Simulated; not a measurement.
Runs of the program on Zr2CN. The structure is trigonal, space group R-3m (No. 166). The conventional cell has a = 3.290 Å, b = 3.290 Å, c = 16.118 Å, α = 90.00°, β = 90.00°, γ = 120.00°. Zr (site symmetry 3m) is surrounded by 3 C at 2.32 Å and 3 N at 2.34 Å. N (site symmetry -3m) is surrounded by 6 Zr at 2.34 Å. C (site symmetry -3m) has 6 Zr at 2.32 Å as nearest neighbours. The cell comes from a database or a generator and needn't be the stable form of this composition.

```tsv
task	level	cell	points for each segment of the path	gap on the mesh (eV)	pressure (GPa)	relaxed volume (Å³/atom)	largest force (eV/Å)
relaxation of cell and atoms	PBE0	relaxed	-	none	0.0	12.40	-
band structure	HSE06	as given	4	none	-3.9	-	0.02
single point	PBE0	as given	-	none	-3.9	-	0.02
relaxation of cell and atoms	HSE06	relaxed	-	none	0.0	(a)	-
```

Alike in all rows: potentials or basis built-in PAW; no spin polarisation; k mesh 6 × 6 × 6; cutoff (eV) 420; smearing fermi-dirac 0.05 eV; the mesh is coarse, so values aren't converged.

Problem. Fill in the values left out.

Solution. (a) 12.39.

Caveats: all runs use coarse meshes; the PAW data sets come from PBE, with cores solved anew for the run's functional, which leaves a small shift of forces and pressure; the plane-wave basis is chosen anew once the cell has moved, so the energies of steps on either side of that aren't comparable (some runs); the thresholds are loose for stress (some runs).

A k mesh can miss the band edges, and the runs leave out spin-orbit coupling on Zr.

A gap of «none» marks a metal or a gap under the smearing width.

Wall time of the runs with 4 atoms in the input: PBE0 single point, 33 s; HSE06 band structure, 1.8 min; PBE0 cell relaxation, 2.5 min; HSE06 cell relaxation, 2.9 min. They ran on one NVIDIA H100 GPU, with 2 threads of AMD EPYC 7R13 (Zen 3). This isn't a like-for-like benchmark. The hosts were shared, and the program was a development build.
